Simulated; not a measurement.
Ge2Mo: the effect of functional

The system is Ge2Mo.

```
Mo Ge
1.0
    -1.69266    1.69266    4.17347
     1.69266   -1.69266    4.17347
     1.69266    1.69266   -4.17347
Mo Ge
1 2
Direct
  0.00000 0.00000 0.00000
  0.33833 0.33833 0.00000
  0.66167 0.66167 0.00000
```

The cell comes from a database or a generator and needn't be the stable form of this composition.

The cell isn't the ideal one: volume scaled by 1.06.

Alike in all runs:

```yaml
Program: an electronic-structure code
Task: single point
Potentials_or_basis: built-in PAW
k_mesh: 11 × 11 × 11
Occupations: fermi-dirac, width 0.05 eV
Spin: no spin polarisation
```

**Question.** One run gave: pressure -14.1 GPa; largest force 0.17 eV/Å. Which functional did it use?
A. LDA
B. PBEsol
C. r2SCAN

**Answer.** A.

| functional | cutoff | pressure (GPa) | largest force (eV/Å) |
| --- | --- | --- | --- |
| LDA | 420 eV (not typed: the program's choice for these potentials) | -14.1 | 0.17 |
| PBEsol | 420 eV (not typed: the program's choice for these potentials) | -11.0 | 0.10 |
| r2SCAN | 500 eV (not typed: the program's choice for these potentials) | -9.1 | 0.17 |

Caveats: the PAW data sets come from PBE, with cores solved anew for the run's functional, which leaves a small shift of forces and pressure.

Runs at the PBE level aren't shown here.

Wall-clock times with 3 atoms in the input: LDA single point, 6.4 s; PBEsol single point, 10 s; r2SCAN single point, 10 s. They ran on one thread of Intel Xeon at 2.3 GHz. Launch command: `dft run input.yaml --threads 1 --pin off --max-ram 3584MiB --backend cpu --events-out ev --progress --plain --runs-dir out`. Each time covers all that its run computed. The hosts were shared, so the times are rough. The program was a development build.
